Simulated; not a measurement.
How much do the gradients of RbTaGeS₅ depend on the method?

Cell: a Materials Project structure (computed, not necessarily an observed phase), taken as it stands.

Space group P-1 (No. 2); a = 7.0402, b = 7.2096, c = 9.1407 Å, α = 69.49°, β = 78.56°, γ = 74.82°.

```
site  Wyckoff  site symmetry       x       y       z
  Rb       2i              1  0.5895  0.3625  0.3107
  Ta       2i              1  0.2393  0.0306  0.0058
  Ge       2i              1  0.9808  0.7031  0.3753
  S7       2i              1  0.0696  0.7570  0.9995
  S8       2i              1  0.4353  0.2279  0.0311
  S9       2i              1  0.6961  0.8739  0.2903
 S10       2i              1  0.2265  0.8620  0.2955
 S11       2i              1  0.0656  0.3861  0.3592
```

One atom of each set is listed.

First run. Computed with an electronic-structure code: DFT, PBE, plane waves and PAW, scalar-relativistic, 420 eV cutoff, Γ-centred 4×4×4 k-points, Fermi–Dirac smearing 0.02 eV.

```json
{"site": "Rb", "V_zz (10²¹ V/m²)": "1.55", "η": "0.61"}
{"site": "Ta", "V_zz (10²¹ V/m²)": "7.52", "η": "0.76"}
{"site": "Ge", "V_zz (10²¹ V/m²)": "5.33", "η": "0.66"}
{"site": "S7", "V_zz (10²¹ V/m²)": "-4.21", "η": "0.36"}
{"site": "S8", "V_zz (10²¹ V/m²)": "-3.62", "η": "0.86"}
{"site": "S9", "V_zz (10²¹ V/m²)": "13.49", "η": "0.43"}
{"site": "S10", "V_zz (10²¹ V/m²)": "13.78", "η": "0.38"}
{"site": "S11", "V_zz (10²¹ V/m²)": "-15.32", "η": "0.53"}
```

Second run. The same atoms and settings, except that the gradients are read without the response of the frozen cores to their surroundings (frozen_core: stored), which the first run includes.

Question: What does the second run give?

Answer: 

```csv
site,V_zz,η,change of V_zz
Rb,1.49,0.62,-0.06
Ta,7.03,0.61,-0.49
Ge,5.15,0.65,-0.18
S7,-4.17,0.37,+0.04
S8,-3.59,0.86,+0.03
S9,13.19,0.43,-0.30
S10,13.48,0.38,-0.30
S11,-15.03,0.54,+0.29
```

The largest change of V_zz is on Ta, from 7.52 to 7.03. In per cent, |V_zz| changes by -4 on Rb, -7 on Ta, -3 on Ge, -2 to -1 on S (all sites that start above 0.5). Where |V_zz| stays above 0.1, η moves most on Ta, from 0.76 to 0.61.

The largest force is 0.4 eV/Å, so the atoms aren't at the calculated equilibrium and relaxing them would move these values. Without spin–orbit coupling the gradients at and beside Ta can be off by some per cent, at some sites by more.
For the first run: With these PAW files V_zz is typically within 2 to 3 % of all-electron values, but misses above 10 % occur on Ta.

Of two timed runs behind this (inputs of 16 atoms), the shorter took 2.2 min of wall time and the longer 2.4 min, on one thread of Arm Neoverse V1. Launch command: `dft run input.yaml --threads 1 --pin off --max-ram 2560MiB --backend cpu --events-out ev --progress --plain --runs-dir out`. The hosts were shared, so the times are rough. The program was a development build.
